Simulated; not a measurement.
Theory: DFT PBE, scalar-relativistic, plane waves, PAW. Settings: cutoff 420 eV, Γ-centred meshes spaced at most about 0.3 Å⁻¹, and about 0.25 Å⁻¹ or finer for metals (2π included), Gaussian smearing. No spin polarisation.

All energies are static (0 K, no zero-point motion).

Compare these two cells of GePt, each relaxed at this level.

A.

```xyz
8
Lattice="5.8271 0.0000 0.0000 0.0000 3.7445 0.0000 0.0000 0.0000 6.1905" Properties=species:S:1:pos:R:3 pbc="T T T"
Ge    4.7388    2.8084    3.6369
Ge    1.0883    0.9361    2.5537
Ge    4.0019    0.9361    0.5416
Ge    1.8252    2.8084    5.6489
Pt    0.0104    2.8084    1.1949
Pt    5.8167    0.9361    4.9957
Pt    2.9032    0.9361    4.2901
Pt    2.9240    2.8084    1.9004
```

B.

```xyz
4
Lattice="3.9420 0.0000 0.0000 0.0000 3.9420 0.0000 0.0000 0.0000 5.8090" Properties=species:S:1:pos:R:3 pbc="T T T"
Ge    0.0000    1.9710    1.6038
Ge    1.9710    0.0000    4.2052
Pt    0.0000    0.0000    0.0000
Pt    1.9710    1.9710    0.0000
```

**Question.** Which form is favoured at zero pressure, and by what margin per atom?

**Answer.** A is lower, by 240 meV/atom. A has the MnP type, space group Pnma (No. 62), 16.9 Å³/atom and no gap on its mesh; B has the anti-litharge type, space group P4/nmm (No. 129), 22.6 Å³/atom and no gap. Counting Ge atoms around Pt (those within 1.25 times the shortest such distance or 1.15 times the sum of covalent radii), A has Pt 6 and B has Pt 4. In A, Ge is surrounded by 6 Pt at 2.51–2.70 Å and 2 Ge at 3.07 Å; Pt has 6 Ge at 2.51–2.70 Å and 4 Pt at 3.00–3.04 Å. In B, around Ge lie 4 Pt at 2.54 Å; Pt has 4 Ge at 2.54 Å and 4 Pt at 2.79 Å. Origin: A, reached from a cell as deposited in COD, among other starts; B, invented. Checks on A: no imaginary mode on a 1×2×1 q mesh.

These runs have no spin–orbit coupling, which can matter for Pt. Cells relaxed within their symmetry can be saddle points.

The preference for the MnP-type cell is large and agrees with the structure known for PtGe. It probably comes mainly from heteroatomic bonding: each Pt has six Ge neighbours in A but only four in B, at distances that are similar in the two cells, so A gains Pt d–Ge p bonding without stretching its contacts much. B has shorter Pt–Pt contacts, at 2.79 Å close to those in elemental Pt, but this metallic bonding within the square net evidently doesn't make up for the lost Pt–Ge bonds. The Ge–Ge and Pt–Pt contacts in A are long and at most weakly bonding.

B's larger volume reflects its open layered build, with Ge bound to Pt on one side only and facing Ge of the next layer across a gap. As A is both denser and lower in energy, moderate compression should widen its lead rather than bring B into play. The comparison doesn't test whether A is stable against separation into other Pt–Ge compounds.
